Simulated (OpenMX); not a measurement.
Input of an OpenMX 3.8.5 run:

HoSb.dat

```
System.CurrrentDirectory             ./
System.Name                          HoSb
DATA.PATH                            ./DFT_DATA13
level.of.stdout                      1
level.of.fileout                     1
Species.Number                       2
<Definition.of.Atomic.Species
  Ho  Ho8.0-s2p2d1f1         Ho_PBE13
  Sb  Sb7.0-s3p2d1           Sb_PBE13
Definition.of.Atomic.Species>

Atoms.Number                         2
Atoms.SpeciesAndCoordinates.Unit     FRAC
<Atoms.SpeciesAndCoordinates
    1  Ho    0.0000000000    0.0000000000    0.0000000000  12.500  8.500
    2  Sb    0.5115351840    0.5000000000    0.5000000000   7.500  7.500
Atoms.SpeciesAndCoordinates>

Atoms.UnitVectors.Unit               Ang
<Atoms.UnitVectors
     0.0000000000    3.0650000000    3.0650000000
     3.0650000000    0.0000000000    3.0650000000
     3.0650000000    3.0650000000    0.0000000000
Atoms.UnitVectors>

scf.XcType                           GGA-PBE
scf.SpinPolarization                 on
scf.ElectronicTemperature            580.226
scf.energycutoff                     700.0
scf.maxIter                          160
scf.EigenvalueSolver                 band
scf.Kgrid                            7 7 7
scf.Mixing.Type                      rmm-diisk
scf.Init.Mixing.Weight               0.01
scf.Min.Mixing.Weight                0.001
scf.Max.Mixing.Weight                0.2
scf.Mixing.History                   40
scf.Mixing.StartPulay                15
scf.criterion                        1.0e-8
MD.Type                              nomd
scf.fixed.grid                       0.000000000000 0.000000000000 0.000000000000
```

Potentials or basis: OpenMX 2013 PBE set, Ho8.0-s2p2d1f1, Sb7.0-s3p2d1, grid cutoff 700 Ry.

Command:

```bash
$ openmx HoSb.dat -nt 1 > HoSb.std
```

Task: Predict the band gap on the k mesh.

Result: None (metal or under the smearing width).

Task: Predict the site moments.

Result: Ho +3.78; Sb -0.01 μB.

Forces on the atoms (eV/Å):
```
Ho  -0.001  0.196  0.196
Sb   0.001 -0.194 -0.194
```

Caveat: the magnetic or orbital state may not be the lowest; spin-orbit coupling is left out, which moves the levels of the heavy elements; the basis of atomic orbitals isn't converged, which shifts pressures, moduli and gaps; without U or exact exchange the f levels are misplaced, which can close gaps and shift moments and volumes. The state reached can hang on the start; a lower one may exist.

Time and hardware: the PBE single point behind this (2 atoms in its input) took 12 min of wall time on one thread of Arm Neoverse V1. The host was shared, so the time is rough.
